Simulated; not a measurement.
# Band structure of TaN

```
CELL_PARAMETERS angstrom
2.92177 0.00000 0.00000
-1.46088 2.53033 0.00000
0.00000 0.00000 5.91652
ATOMIC_POSITIONS crystal
Ta 0.00000 0.00000 0.00000
Ta 0.00000 0.00000 0.50000
N 0.66667 0.33333 0.75000
N 0.33333 0.66667 0.25000
```

Atoms are numbered in the order listed.

The cell is the one relaxed in the Materials Project (mp-570604), not relaxed further here; entries there can be hypothetical.

Spin–orbit coupling is left out, though it moves levels of the heavy atoms by tenths of an eV or more.

Theory: DFT, r2SCAN, all-electron LAPW, scalar-relativistic.

Numerical set-up: a Γ-centred 13×13×6 k mesh, Fermi–Dirac smearing of 0.03 eV, basis error target 1 meV/atom, no spin polarisation.

Points in fractions of the reciprocal vectors of this cell: Γ (0, 0, 0), M (0.5, 0, 0), K (0.333, 0.333, 0), A (0, 0, 0.5), L (0.5, 0, 0.5), H (0.333, 0.333, 0.5). The path joins them by straight lines in the order Γ–M–K–Γ–A–L–H–A–L; legs that retrace an earlier one aren't tabulated. Energies are in eV from the Fermi level.

Problem. Is there a gap?

Solution. none: bands cross the Fermi level, a metal.

Problem. List the levels between -8 and 5 eV at the symmetry points.

Solution. 
Γ: -5.09 (×2), -4.48, -3.73, -2.21 (×2), -0.22 (×2), 0.59 (×2), 2.37, 3.42, 4.10 (×2)
M: -7.94, -5.70, -5.66, -4.46, -3.83, -3.05, -2.21, 3.00, 4.09, 4.90
K: -7.59, -7.17 (×2), -6.24 (×2), -4.15, 0.18 (×2), 0.93 (×2), 2.05, 4.99
A: -7.54 (×2), -4.09 (×4), -0.71 (×2), 0.99 (×4), 4.52 (×4)
L: -7.91 (×2), -6.18 (×2), -4.59 (×2), -2.32 (×2), 4.00 (×2), 4.85 (×2)
H: -7.40 (×2), -6.09 (×2), -5.97 (×2), -0.50 (×2), 2.74 (×2), 3.17 (×2), 4.14 (×2)

Timing: the run behind this (4 atoms in its input) took 72 s of wall time on one thread (processor not recorded). The command was `dft run input.yaml --threads 1 --pin off --max-ram 4096MiB --backend cpu --events-out ev --progress --plain --runs-dir out`. The program was a development build.
